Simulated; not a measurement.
Here is a calculation.

input.yaml

```yaml
crystal:
  lattice:
    - [0.0, 2.648456, 2.648456]
    - [2.648456, 0.0, 2.648456]
    - [2.648456, 2.648456, 0.0]
  atoms:
    - { symbol: As, position: [0.0, 0.0, 0.0] }
    - { symbol: Al, position: [0.5, 0.5, 0.5] }
kpoints:
  mp_grid: { grid: [9, 9, 9] }
scf:
  occupations: { method: fermi_dirac, width: 0.05 }
hamiltonian:
  xc: pbesol
  pseudopotentials: { kind: all_electron, lapw: { basis_error: 0.001 } }
output:
  forces: true
  stress: true
relax:
  f_tol: 0.02
  max_steps: 60
  cell: { p_target: 5.0 }
```

Potentials or basis: all-electron LAPW, scalar-relativistic.

Command:

```bash
$ dft run input.yaml --threads 1 --pin off --max-ram 3072MiB --backend cpu --events-out ev --progress --plain --runs-dir out
```

(1) What does it give for the space group after relaxing (to 0.05 Å)?

(2) What does it give for the relaxed volume?

(3) What does it give for the relaxed cell?

## Answers

(1) Fm-3m (No. 225).

(2) 17.16 Å³/atom.

(3) a = 3.648 Å, b = 3.648 Å, c = 3.648 Å, α = 60.00°, β = 60.00°, γ = 60.00°.

The PBEsol cell relaxation behind this (2 atoms in its input) needed 17 s of wall time on one thread of Arm Neoverse V1, with a peak memory of 0.27 GiB. The host was shared with other jobs. The program was a development build.
